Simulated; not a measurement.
Wanted: the native input for a run.

- Task: single point
- Functional: PBE
- Potentials or basis: built-in PAW
- Cutoff: 420 eV (not typed: the program's choice for these potentials)
- k mesh: 6 × 6 × 6
- Occupations: fermi-dirac, width 0.05 eV
- Spin: no spin polarisation

The system is CuCl2.

```
CELL_PARAMETERS angstrom
4.52065 0.00000 0.00000
0.00000 4.52065 0.00000
0.00000 0.00000 4.31771
ATOMIC_POSITIONS crystal
Cu 0.00000 0.00000 0.00000
Cl 0.00000 0.50000 0.00000
Cl 0.50000 0.00000 0.00000
```

Measurements of this composition are mostly on another form, of space group No. 12.

The input as run:

input.yaml

```yaml
crystal:
  lattice:
    - [4.520648, 0.0, 0.0]
    - [0.0, 4.520648, 0.0]
    - [0.0, 0.0, 4.317712]
  atoms:
    - { symbol: Cu, position: [0.0, 0.0, 0.0] }
    - { symbol: Cl, position: [0.0, 0.5, 0.0] }
    - { symbol: Cl, position: [0.5, 0.0, 0.0] }
hamiltonian:
  xc: pbe
  pseudopotentials: { kind: paw }
kpoints:
  mp_grid: { grid: [6, 6, 6] }
scf:
  occupations: { method: fermi_dirac, width: 0.05 }
output:
  forces: true
  stress: true
  eigenvalues: true
```

Potentials or basis: built-in PAW.

Command:

```console
$ dft run input.yaml --threads 2 --pin off --max-ram 5120MiB --backend cpu --events-out ev --progress --plain --runs-dir out
```

Results of the run:

* Pressure: 0.3 GPa
* Band gap on the k mesh: none (metal or under the smearing width)

Caveat: this functional lacks dispersion, which binds the layers, so the pressure and a relaxed spacing across them are unreliable; an odd number of electrons without spin polarisation forces a metal; a magnetic or distorted state may lie lower; the run has no spin polarisation; semilocal functionals often make such compounds metallic where correlation or magnetic order opens a gap, which also shifts bond lengths.

Run time: 1.9 s on 2 threads of Arm Neoverse V2 (shared host), peak memory 0.43 GiB.
